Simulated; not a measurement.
Mixing Gd and Lu in the structure of BaGd2NiO5

Computed with a plane-wave PAW code (scalar-relativistic, PAW set soft_2): PBE+U (Gd 6 eV, Ni 6.2 eV), collinear spin, 420 eV cutoff, k-mesh 4×4×2.

End member BaGd2NiO5, relaxed:

```
Ba Gd Ni O
1.0
    -1.91748    2.93508    5.80936
    -1.91748    2.93508   -5.80936
    -3.83496   -5.87015    0.00000
Ba Gd Ni O
2 4 2 10
Direct
  0.00000 0.00000 0.00000
  0.50000 0.50000 0.50000
  0.95355 0.54645 0.25000
  0.45355 0.04645 0.75000
  0.54645 0.95355 0.25000
  0.04645 0.45355 0.75000
  0.50000 0.50000 0.00000
  0.00000 0.00000 0.50000
  0.23111 0.52723 0.12083
  0.73111 0.02723 0.62083
  0.97277 0.26889 0.37917
  0.47277 0.76889 0.87917
  0.26889 0.97277 0.37917
  0.76889 0.47277 0.87917
  0.52723 0.23111 0.12083
  0.02723 0.73111 0.62083
  0.75000 0.75000 0.25000
  0.25000 0.25000 0.75000
```

The end members, relaxed in this structure: Gd: 14.53 Å³ an atom, gap 2.11 eV; Lu: 13.59 Å³ an atom, gap 2.31 eV. The 4 Gd sites of a small cell are then shared in one or more ways, and cell and atoms relax.

Problem. What does mixing cost, and does the volume follow the mean of the end members?

Solution. 

```json
{"sites taken": "1 Gd, 3 Lu", "mixing energy (meV a mixed site)": "8.3", "volume (Å³ an atom)": "13.83", "volume over the mean of the ends (%)": "0.1", "gap (eV)": "2.27", "gap over the mean of the ends (eV)": "0.02", "moment (μB)": "11.0"}
{"sites taken": "2 Gd, 2 Lu", "mixing energy (meV a mixed site)": "11", "volume (Å³ an atom)": "14.07", "volume over the mean of the ends (%)": "0.1", "gap (eV)": "2.34", "gap over the mean of the ends (eV)": "0.13", "moment (μB)": "18.0"}
{"sites taken": "2 Gd, 2 Lu", "mixing energy (meV a mixed site)": "10", "volume (Å³ an atom)": "14.10", "volume over the mean of the ends (%)": "0.2", "gap (eV)": "2.38", "gap over the mean of the ends (eV)": "0.17", "moment (μB)": "18.0"}
```

Every mixed cell lies above the end members, so without entropy the two would rather stay apart in this structure. As a regular solution, energy = Ω x (1 − x), this gives Ω of 40 to 44 meV a site; such a solution mixes fully above Ω/2k, here about 250 K, by these few small cells.

One relaxed mixed cell (BaGdLuNiO5):

```
mixed
1.0
    -1.8986    2.8932    5.7436
    -1.8985    2.9168   -5.7555
    -3.7977   -5.8104    0.0119
Ba Lu Gd Ni O
2 2 2 2 10
Direct
  0.9969 0.0003 0.9999
  0.4968 0.5003 0.5000
  0.9570 0.5480 0.2460
  0.4570 0.0480 0.7459
  0.5480 0.9554 0.2467
  0.0480 0.4554 0.7467
  0.4959 0.4879 0.0066
  0.9959 0.9879 0.5065
  0.2297 0.5242 0.1216
  0.7297 0.0241 0.6215
  0.9681 0.2793 0.3748
  0.4680 0.7793 0.8747
  0.2683 0.9538 0.3875
  0.7682 0.4537 0.8874
  0.5172 0.2325 0.1239
  0.0169 0.7322 0.6236
  0.7637 0.7561 0.2385
  0.2635 0.2560 0.7387
```

Caveats: open f or d shells may hold a state above the lowest; a small cell repeats its arrangement periodically, so this isn't a truly random crystal; the end members kept the symmetry of the structure while the mixed cells were free to distort, which can lower these; an end member made by putting another element on the site need not exist, and other phases weren't compared; gaps are taken on the k mesh.

Wall times, where recorded: PBE+U single point (2 runs, 18 atoms), 22 to 23 s each; PBE+U cell relaxation (5 runs, 9 to 18 atoms), 1.7 to 6.4 min each. They ran on 8 threads of Arm Neoverse V2. Launch command: `dft run input.yaml --threads 8 --pin off --max-ram 14336MiB --backend cpu --events-out ev --progress --plain --runs-dir out`. This isn't a like-for-like benchmark. The hosts were shared, and the program was a development build.
